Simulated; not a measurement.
## Calculated electric field gradients for AlHO2

The cell is a structure deposited in the COD, ions relaxed with PBE at fixed cell.

Space group Pnma (No. 62); a = 9.3360, b = 2.8180, c = 4.3280 Å.

| site | Wyckoff | site symmetry | x | y | z |
| --- | --- | --- | --- | --- | --- |
| Al | 4c | .m. | 0.8584 | 0.2500 | 0.0488 |
| H | 4c | .m. | 0.0945 | 0.2500 | 0.4214 |
| O9 | 4c | .m. | 0.1960 | 0.2500 | 0.6994 |
| O13 | 4c | .m. | 0.0549 | 0.2500 | 0.2009 |

One atom of each set is listed.

The numbers come from a DFT calculation (PBE, plane waves and PAW, scalar-relativistic, 420 eV cutoff, Γ-centred 3×7×5 k-points, Fermi–Dirac smearing 0.02 eV).

C_Q = eQV_zz/h, which is 24.18 MHz for Q = 1 b and V_zz = 10²¹ V/m²; η = (V_xx − V_yy)/V_zz.

27Al: I = 5/2, Q = 146.6 mb; ²H: I = 1, Q = 2.858 mb; ¹⁷O: I = 5/2, Q = -25.58 mb. Nuclear quadrupole moments: year-2017 set (Pyykkö).

| site | atoms | first shell | V_zz (10²¹ V/m²) | η | C_Q (MHz) |
| --- | --- | --- | --- | --- | --- |
| Al | 4 | 6 O at 1.85–1.95 Å | 0.63 | 0.73 | 2.25 |
| H | 4 | 1 O at 1.02 Å; also 1 O at 1.53 Å | 2.12 | 0.02 | 0.146 |
| O9 | 4 | 3 Al at 1.85–1.86 Å; also 3 H at 1.53–2.60 Å | -2.44 | 0.63 | 1.51 |
| O13 | 4 | 1 H at 1.02 Å, 3 Al at 1.95 Å; also 1 Al at 3.03 Å | 7.32 | 0.11 | -4.53 |

At H V_zz points along its bond to O (within 4°). At O9 V_zz stands upright on the plane through its three neighbours (within 5°). At O13 V_zz points along its shortest bond, to H (within 3°).

At this cell the PBE pressure is 11 GPa, so with PBE the cell would grow if it were relaxed. The entry's cell may itself be off. The entry's hydrogen positions were far off; the other atoms hardly move on relaxation.

The relaxation (8 steps) took 52 s of wall time (52 s of CPU time) and 0.42 GiB at its peak, on 1 thread of Arm Neoverse V1 (aarch64; 8 cores open to the job, memory cap 2.5 GiB, no GPU), a shared host with a load of 0.3 a core.
